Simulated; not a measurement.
## CaIrSi3

Method: PBE, scalar-relativistic; no spin polarisation; PAW, 420 eV, 10×10×10 k-mesh, Gaussian smearing of 0.05 eV. The datasets are the program's generated set soft_2.

```xyz
5
Lattice="-2.1079 2.1079 4.9509 2.1079 -2.1079 4.9509 2.1079 2.1079 -4.9509" Properties=species:S:1:pos:R:3 pbc="T T T"
Ca    0.0000    0.0000    9.9019
Ir    0.0000    0.0000    6.4074
Si    0.0000    0.0000    4.0460
Si    2.1079    0.0000    2.5666
Si    0.0000    2.1079    2.5666
```

The chain of runs began from a structure of the Materials Project database, expanded in volume; all values here are this work's own. Such entries can be computed or ordered models and not known phases.

Question: Which orbitals carry the states at the Fermi level, and how many states are there?

Answer: Within 0.1 eV of it: Si 3p 59 %, Ir 5d 23 %, Si 3s 14 % (shares among the projected shells). The density of states at the Fermi level is about 1.9 states/eV per cell, averaged over 0.3 eV.

Density of states (tetrahedra, averaged over 0.4 eV; states/eV per cell of 5 atoms; energy in eV from the Fermi level; projections on Löwdin-orthogonalised atomic orbitals, summed over sites):

| E | total | Si 3p | Ir 5d | Si 3s | Ir 6s | Ca 4s |
| --- | --- | --- | --- | --- | --- | --- |
| -6.45 | 1.64 | 0.37 | 0.34 | 0.83 | 0.05 | 0.02 |
| -6.05 | 0.69 | 0.28 | 0.12 | 0.22 | 0.05 | 0.00 |
| -5.65 | 0.66 | 0.39 | 0.15 | 0.05 | 0.06 | 0.00 |
| -5.25 | 1.50 | 0.89 | 0.44 | 0.07 | 0.04 | 0.03 |
| -4.85 | 3.24 | 1.67 | 1.34 | 0.09 | 0.03 | 0.06 |
| -4.45 | 4.83 | 2.05 | 2.35 | 0.22 | 0.08 | 0.05 |
| -4.05 | 3.95 | 1.53 | 2.05 | 0.14 | 0.11 | 0.05 |
| -3.65 | 4.00 | 1.39 | 2.23 | 0.10 | 0.13 | 0.05 |
| -3.25 | 2.02 | 0.57 | 1.34 | 0.03 | 0.01 | 0.01 |
| -2.85 | 3.91 | 0.86 | 2.71 | 0.15 | 0.04 | 0.03 |
| -2.45 | 3.55 | 1.21 | 1.88 | 0.19 | 0.05 | 0.07 |
| -2.05 | 3.81 | 1.67 | 1.62 | 0.21 | 0.06 | 0.06 |
| -1.65 | 2.24 | 1.09 | 0.79 | 0.14 | 0.04 | 0.04 |
| -1.25 | 2.31 | 1.13 | 0.72 | 0.18 | 0.05 | 0.04 |
| -0.85 | 2.54 | 1.30 | 0.65 | 0.25 | 0.04 | 0.03 |
| -0.45 | 2.41 | 1.22 | 0.52 | 0.28 | 0.03 | 0.04 |
| -0.05 | 1.93 | 0.98 | 0.39 | 0.23 | 0.03 | 0.04 |
| 0.35 | 1.35 | 0.75 | 0.23 | 0.13 | 0.01 | 0.03 |
| 0.75 | 1.29 | 0.71 | 0.24 | 0.11 | 0.00 | 0.02 |
| 1.15 | 1.54 | 0.76 | 0.26 | 0.17 | 0.02 | 0.02 |
| 1.55 | 1.40 | 0.63 | 0.18 | 0.17 | 0.04 | 0.02 |
| 1.95 | 1.38 | 0.57 | 0.11 | 0.12 | 0.08 | 0.02 |
| 2.35 | 1.86 | 0.63 | 0.18 | 0.23 | 0.13 | 0.06 |
| 2.75 | 2.75 | 0.85 | 0.29 | 0.45 | 0.07 | 0.13 |
| 3.15 | 4.27 | 1.25 | 0.37 | 0.40 | 0.08 | 0.22 |
| 3.55 | 4.27 | 1.28 | 0.30 | 0.33 | 0.09 | 0.20 |
| 3.95 | 5.08 | 1.56 | 0.29 | 0.37 | 0.10 | 0.18 |

The calculation's cell holds 39 valence electrons, an odd number. Without magnetic order each band takes two, so one stays part-filled and the crystal must be a metal. (Only strong correlation, outside this picture, could make a Mott insulator of it.)

Spin–orbit coupling, which matters for such heavy elements, is left out. Spin polarisation wasn't tried.

The PBE single point behind this (5 atoms in its input) took 47 s of wall time on 4 threads of Arm Neoverse V2, with a peak memory of 0.81 GiB. Command: `dft run input.yaml --threads 4 --pin off --max-ram 7168MiB --backend cpu --events-out ev --progress --plain --runs-dir out`. The host was shared with other jobs. The program was a development build.
